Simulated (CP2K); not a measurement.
# TiAs under changes of volume

One of the cells (17.663 Å³/atom); the others are scaled copies at fixed shape and fractional positions:

```
As Ti
1.0
     3.68019    0.00000    0.00000
    -1.84009    3.18714    0.00000
     0.00000    0.00000    6.02367
As Ti
2 2
Direct
  0.33333 0.66667 0.25000
  0.66667 0.33333 0.75000
  0.00000 0.00000 0.00000
  0.00000 0.00000 0.50000
```

The cell is a database's computed one.

* Program: CP2K 2026.2
* Functional: PBEsol
* Potentials or basis: POTENTIAL_UZH As GTH-PBE-q5, Ti GTH-PBE-q12; TZVP-MOLOPT-PBE-GTH basis
* Density cutoff: 6123 eV
* k mesh: 8 × 8 × 5
* Occupations: fermi-dirac, width 0.05 eV
* Spin: no spin polarisation

```csv
volume (Å³/atom),energy over the lowest point (meV/atom),pressure (GPa)
16.603,?,?
16.957,5.45,3.9
17.310,0.00,1.1
17.663,0.55,-1.5
18.017,6.39,-3.7
18.370,17.00,-5.8
18.723,31.89,-7.6
```

Problem. What does the run at 16.603 Å³/atom give?

Solution. Energy over the lowest point 17.34 meV/atom; pressure 7.0 GPa.

Worked out: A Birch-Murnaghan fit of order 3 (a polynomial in V^(-2/3)) to the other rows has its minimum at 17.45 Å³/atom with B0 = V·E''(V) = 127 GPa and B' = 4.5 at fixed shape and positions, which overstates the stiffness. It gives 17.56 meV/atom at 16.603 Å³/atom, against the run's 17.34, and -dE/dV = 7.1 GPa, against 7.0.

Energies are extrapolated to zero smearing.

Caveats: the potentials were made for another functional, which shifts forces and pressure; the basis of atomic orbitals isn't converged, which shifts pressures, moduli and gaps.

Timing: 7 timed runs behind this (PBEsol single point; inputs of 4 atoms) needed 20 to 35 s of wall time each (median 22 s), on 4 MPI ranks of Arm Neoverse V1. Launch command: `OMP_NUM_THREADS=1 mpirun -n 4 cp2k.psmp -i tias_eos.inp -o tias_eos.out`. The hosts were shared with other jobs, which can slow a run.
